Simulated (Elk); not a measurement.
## SrCl2 under changes of volume

One of the cells (28.299 Å³/atom); the others are scaled copies at fixed shape and fractional positions:

```
CELL_PARAMETERS angstrom
0.00000 3.48835 3.48835
3.48835 0.00000 3.48835
3.48835 3.48835 0.00000
ATOMIC_POSITIONS crystal
Sr 0.00000 0.00000 0.00000
Cl 0.75000 0.75000 0.75000
Cl 0.25000 0.25000 0.25000
```

| Item | Value |
| --- | --- |
| Program | Elk 11.2.3 (patched build) |
| Functional | PBEsol |
| Potentials or basis | APW+lo converged |
| rgkmax | 10 |
| k mesh | 7 × 7 × 7 |
| Occupations | fermi-dirac, width 0.05 eV |
| Spin | no spin polarisation |

```csv
volume (Å³/atom),energy over the lowest point (meV/atom),gap on the mesh (eV)
26.601,?,?
27.167,0.12,5.33
27.733,0.00,5.26
28.299,2.52,5.18
28.865,7.38,5.11
29.431,14.33,5.03
29.997,23.15,4.96
```

What does the run at 26.601 Å³/atom give?

Energy over the lowest point 3.18 meV/atom; gap on the mesh 5.41 eV.

Worked out: A Birch-Murnaghan fit of order 3 (a polynomial in V^(-2/3)) to the other rows has its minimum at 27.47 Å³/atom with B0 = V·E''(V) = 38 GPa and B' = 4.6. It gives 3.19 meV/atom at 26.601 Å³/atom, against the run's 3.18. A straight line through the other rows of the gap, of slope -3.76 eV per unit of ln V, extrapolates to 5.41 eV, against the run's 5.41.

Energies are extrapolated to zero smearing.

Caveats: an odd mesh through Γ misses points on the zone boundary, where band edges often lie. Spin-orbit coupling on Sr is left out.

Time and hardware: 7 timed runs behind this (PBEsol equation of state; inputs of 3 atoms) took 1.7 to 2 min of wall time each (median 1.8 min), on 4 threads of Arm Neoverse N1. Launch command: `OMP_NUM_THREADS=4 elk`. The hosts were shared with other jobs, which can slow a run.
